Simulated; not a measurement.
BeF2 — field gradients at the nuclei

The cell is a computed structure from the Materials Project (it need not be an observed phase), atoms as given.

Space group R-3m:H (No. 166); a = 13.0658, c = 14.3537 Å, γ = 120.00°.

| site | Wyckoff | site symmetry | x | y | z |
| --- | --- | --- | --- | --- | --- |
| Be | 36i | 1 | 0.5632 | 0.6668 | 0.5634 |
| F13 | 18h | .m | 0.8998 | 0.7997 | 0.1182 |
| F14 | 18h | .m | 0.2138 | 0.4275 | 0.5392 |
| F15 | 18g | .2 | 0.3531 | 0.3531 | 0.5000 |
| F16 | 18f | .2 | 0.4019 | 0.0686 | 0.3333 |

One atom of each set is listed; the run and its k-mesh use a cell of 36 atoms with edges of 8.93, 8.93, 8.93 Å.

Level of theory: DFT, r2SCAN, plane waves and PAW, scalar-relativistic, 500 eV cutoff, Γ-centred 3×3×3 k-points, Fermi–Dirac smearing 0.02 eV.

C_Q = eQV_zz/h, which is 24.18 MHz for Q = 1 b and V_zz = 10²¹ V/m²; η = (V_xx − V_yy)/V_zz. ν_Q = 3|C_Q|/[2I(2I − 1)].

9Be: I = 3/2, Q = 52.88 mb. Q values from Pyykkö, Mol. Phys. 116, 1328 (2018).

(1) What field gradients does the calculation give at each kind of site?

Answers

(1) 

| site | atoms | first shell | C_Q (MHz) | η | ν_Q (MHz) |
| --- | --- | --- | --- | --- | --- |
| Be | 12 | 4 F at 1.54–1.55 Å | -0.071 | 0.88 | 0.036 |

F has no stable isotope with a ground-state quadrupole moment in the table, so these sites are left out.

Run time: the run behind this (36 atoms in its input) needed 2.6 min on one thread of Arm Neoverse V1. The command was `dft run input.yaml --threads 1 --pin off --max-ram 2560MiB --backend cpu --events-out ev --progress --plain --runs-dir out`. The host was shared, and the program was a development build.
